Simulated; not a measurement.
# Equation of state of InHg

```
CELL_PARAMETERS angstrom
1.82579 1.05412 4.44260
-1.82579 1.05412 4.44260
0.00000 -2.10824 4.44260
ATOMIC_POSITIONS crystal
In 0.50000 0.50000 0.50000
Hg 0.00000 0.00000 0.00000
```

The conventional cell has a = 3.652 Å, b = 3.652 Å, c = 13.328 Å, α = 90.00°, β = 90.00°, γ = 120.00°. Around In (atom 1) lie 6 Hg at 3.06 Å. Hg (atom 2) has 6 In at 3.06 Å as nearest neighbours.

The cell is the one relaxed in the Materials Project (mp-20132), not relaxed further here; entries there can be hypothetical.

No spin–orbit coupling, which matters for the heavy atoms here.

Methods: DFT, r2SCAN, all-electron LAPW, scalar-relativistic; DFT, r2SCAN, PAW with the program's default frozen-core files, scalar-relativistic.

For LAPW: a Γ-centred 12×12×12 k mesh, Fermi–Dirac smearing of 0.05 eV, basis error target 1 meV/atom, no spin polarisation. PAW takes a cutoff of 500 eV at this cell (files made with PBE, cores remade for this functional). The runs share mesh, smearing and spin set-up. Plane-wave (PAW) pressures include the program's estimate of the Pulay term.

The cell above is scaled evenly, with fractional coordinates and shape held.

**Question.** Estimate the equilibrium volume and bulk modulus that LAPW (all electrons) gives for this fixed shape.

**Answer.** V0 = 25.63 Å³/atom, B0 = 36 GPa, B0′ = 6.2, from a third-order Birch–Murnaghan fit to these pressures:
```csv
V/V(cell),V (Å³/atom),"P, LAPW (GPa)","P, PAW (GPa)"
0.9500,24.368,2.14,2.13
0.9750,25.010,0.94,0.93
1.0000,25.651,-0.03,-0.04
1.0250,26.292,-0.85,-0.86
1.0500,26.933,-1.56,-1.56
```

PAW's V0 lies -0.02 % from the all-electron value and its B0 0.1 %. With shape and internal coordinates held, B0 is an upper bound to the relaxed modulus.

Run times: 10 timed runs behind this (inputs of 2 atoms) took 28 to 93 s of wall time each (median 59 s), on one thread (processor not recorded). The program was a development build.
